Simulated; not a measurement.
Convergence of Ti3AlC with the k-point mesh

Method: DFT PBE, scalar-relativistic, plane waves, PAW.

```cif
data_structure
_symmetry_space_group_name_H-M 'P 1'
_symmetry_Int_Tables_number 1
_cell_length_a 4.1699
_cell_length_b 4.1699
_cell_length_c 4.1699
_cell_angle_alpha 90.000
_cell_angle_beta 90.000
_cell_angle_gamma 90.000
_cell_volume 72.51
loop_
_atom_site_label
_atom_site_type_symbol
_atom_site_fract_x
_atom_site_fract_y
_atom_site_fract_z
_atom_site_occupancy
Ti1 Ti 0.50000 0.50000 0.00000 1
Ti2 Ti 0.50000 0.00000 0.50000 1
Ti3 Ti 0.00000 0.50000 0.50000 1
Al1 Al 0.00000 0.00000 0.00000 1
C1 C 0.50000 0.50000 0.50000 1
```

| Quantity | Value |
| --- | --- |
| plane-wave cutoff | 420 eV |
| occupation rule | Gaussian smearing, 0.1 eV |
| spin treatment | unpolarised |

The atoms stay fixed while the k-point mesh is varied. ΔE is the energy extrapolated to zero smearing, less that of the reference run (12×12×12). The cell isn't necessarily relaxed at this level. The meshes are Γ-centred. Pressure is positive in compression.

Times are rough; the reference took 6.9 s on 1 thread of Intel(R) Xeon(R) Processor @ 2.70GHz, on a shared host, peak memory 0.44 GiB.

Tried: 1×1×1, 2×2×2, 4×4×4, 6×6×6, 8×8×8, 10×10×10, 12×12×12. From which k-point mesh on does the energy per atom stay within 100, 10 and 1 meV of the reference?

2×2×2 for 100 meV, 4×4×4 for 10 meV, 6×6×6 for 1 meV. The reference itself isn't shown to be converged.

| mesh | ΔE (meV/atom) | P (GPa) | irreducible points | wall time (s) |
| --- | --- | --- | --- | --- |
| 1×1×1 | 1218 | 5.02 | 1 | 0.89 |
| 2×2×2 | 87.2 | 2.23 | 4 | 1.1 |
| 4×4×4 | 2.91 | 1.07 | 10 | 1.3 |
| 6×6×6 | -0.34 | 1.00 | 20 | 2.3 |
| 8×8×8 | 0.19 | 1.00 | 35 | 5.2 |
| 10×10×10 | -0.07 | 0.99 | 56 | 4.6 |
| 12×12×12 | 0.00 | 0.99 | 84 | 6.9 |

1 further run of this set didn't finish or converge.